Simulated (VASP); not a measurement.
Wanted: the native input for a VASP 6.6.1 run.

| Item | Value |
| --- | --- |
| Task | core levels |
| Functional | PBE |
| Potentials or basis | VASP PAW PBE potentials, release 64 (W_sv, O) |
| Cutoff | 520 eV |
| k mesh | 7 × 7 × 7 |
| Occupations | gaussian, width 0.02 eV |
| Spin | no spin polarisation |
| Further INCAR settings | ALGO = Normal; EDIFF = 1e-06 |

The structure of WO3 lies in POSCAR:

```
WO3
1.0
    3.8062047500      0.0000000000      0.0000000000
    0.0000000000      3.8062047500      0.0000000000
    0.0000000000      0.0000000000      3.8062047500
W O
1 3
Direct
    0.0000000000      0.0000000000      0.0000000000
    0.5000000000      0.0000000000      0.0000000000
    0.0000000000      0.5000000000      0.0000000000
    0.0000000000      0.0000000000      0.5000000000
```

The cell comes from a database or a generator and needn't be the stable form of this composition.

One way to write it, as run:

INCAR

```
PREC = Accurate ; ENCUT = 520
EDIFF = 1E-6 ; ISMEAR = 0
SIGMA = 0.02 ; LREAL = False
LASPH = True ; NELM = 100
ALGO = Normal ; ISIF = 2
LWAVE = False ; LCHARG = False
GGA = PE ; ICORELEVEL = 1
```

KPOINTS

```
regular mesh
0
Gamma
  7 7 7
```

Potentials or basis: VASP PAW PBE potentials, release 64 (W_sv, O).

Run with:

```console
$ cat potpaw_PBE.64/W_sv/POTCAR potpaw_PBE.64/O/POTCAR > POTCAR
$ mpirun -np 1 vasp_std > vasp.out
```

It gave:

- Pressure: 5.4 GPa
- Band gap on the k mesh: 0.69 eV, indirect (least direct gap 1.69 eV)

Caveat: spin-orbit coupling is left out, which moves the levels of the heavy elements; an odd mesh through Γ misses points on the zone boundary, where band edges often lie.

It took 18 s on 1 thread of Intel(R) Xeon(R) Platinum 8259CL CPU @ 2.50GHz (Skylake/Cascade Lake), with other jobs on the host, peak memory 0.16 GiB.
